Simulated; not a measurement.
**Charge transition levels of the Ba on the Mg site in MgS, term by term**

Method: DFT PBE, scalar-relativistic, plane waves, PAW. Settings: 420 eV cutoff, 2×2×2 k-mesh, shifted by half a step, Gaussian smearing of 0.01 eV, collinear spin in charge +1, -1 alone.

Host crystal, relaxed:

```
Mg S
1.0
     0.00000    2.61488    2.61488
     2.61488    0.00000    2.61488
     2.61488    2.61488    0.00000
Mg S
1 1
Direct
  0.00000 0.00000 0.00000
  0.50000 0.50000 0.50000
```

The Ba on the Mg site was set at (0.000, 0.000, 0.000) of the host cell, in a supercell of 32 sites (572 Å³), relaxed at fixed cell in each charge q. The host's Kohn–Sham gap is 2.76 eV and its static dielectric constant 16.4 (mean). For each charge: the supercell's free energy over the neutral one with q electrons exchanged at the valence band top, F(q) − F(0) + qE_v; the image-charge term; and the term that aligns the potential far from the defect with the host's.

Spin-orbit coupling is left out, which matters for the bands and energies of heavy elements.

| q | F(q) − F(0) + qE_v (eV) | image charge (eV) | alignment (eV) |
| --- | --- | --- | --- |
| +1 | -0.226 | 0.153 | 0.537 |
| 0 | 0.000 | 0.000 | 0.000 |
| -1 | 3.919 | 0.153 | -0.654 |

Problem. Add the terms and find the levels between neighbouring charges, ε(q/q′) = [A(q′) − A(q)]/(q − q′), with and without the two corrections.

Solution. A(q): 0.464 eV for +1, 0.000 eV for 0, 3.418 eV for -1.
```json
{"level": "(+1/0)", "corrected (eV over E_v)": "-0.46", "uncorrected (eV)": "0.23"}
{"level": "(0/-1)", "corrected (eV over E_v)": "3.42", "uncorrected (eV)": "3.92"}
```

As a check, a point charge in a simple cubic cell of this volume has q²αe²/(2εL) = 0.150 q² eV (e² = 14.40 eV Å, α = 2.837, L = 8.30 Å); the shape of the real cell can change it somewhat. The term grows as q², so it pushes donor levels down and acceptor levels up. The program doubts the alignment for q = +1, -1, so levels beside it are uncertain by about that term.

Problem. Which of these charges is lowest with the Fermi level at the valence band top, at mid-gap and at the conduction band bottom?

Solution. The line A(q) + qE_F that lies lowest gives the charge: 0 at E_F = 0.00 eV, 0 at E_F = 1.38 eV, 0 at E_F = 2.76 eV. (+1/0) and (0/-1) fall outside this Kohn–Sham gap, so the change of charge isn't reached within it; the real gap is usually wider and may hold a localised level, while a level that comes from a carrier in the host's bands only marks the band edge and moves with it. In charge +1, -1 the cell has partly filled levels, from a carrier spread over the host's bands, a defect level that the small cell broadens into a band, or a degenerate defect level that the symmetric start can't split, so the levels beside it are doubtful. In charge +1 the extra carrier may sit in the host's bands, sampled away from their edge; a term of -0.46 eV would put the level beside it at that edge (it also undoes corrections that don't apply to a spread carrier) and isn't included above. In charge -1 the extra carrier may sit in the host's bands, sampled away from their edge; a term of -0.66 eV would put the level beside it at that edge (it also undoes corrections that don't apply to a spread carrier) and isn't included above. Without the alignment that the program doubts, the level (+1/0) would lie at 0.07 eV, inside the gap, so these runs don't decide whether the defect changes charge there. Charges beyond those computed could lie lower near the band edges.

Problem. The neutral defect forms at 0.75 eV with atoms taken from and returned to the elements. What are the formation energies at those three Fermi levels, and what share of sites would hold the defect at 1200 K with E_F at mid-gap, if the host still stood at that temperature?

Solution. E_f = E_f(0) + A(q) + qE_F = 0.75, 0.75, 0.75 eV. In the dilute limit the share is exp(−E_f/k_BT) = exp(−0.752/0.1034) = 6.9×10⁻⁴, leaving out degeneracy and vibrational entropy. Both elements stand at their elemental potentials, a limit that the host or competing compounds often put out of reach. The small cell and the narrow Kohn–Sham gap leave errors of tenths of an eV or more, which change the share by orders of magnitude.

Cost: 7 of the runs behind this took 3.5 to 25 s of wall time each (median 19 s), on 1 to 10 threads of various Arm Neoverse and Intel Xeon processors (where recorded). Among them: PBE single point, 6.3 s on 4 threads; PBE relaxation (3 runs), 19 to 25 s each on 4 threads. Launch command of the longest: `dft run input.yaml --threads 4 --pin off --max-ram 6144MiB --backend cpu --events-out ev --progress --plain --runs-dir out`. Each time covers all that its run computed. Some machines were shared with other jobs. The program was a development build.
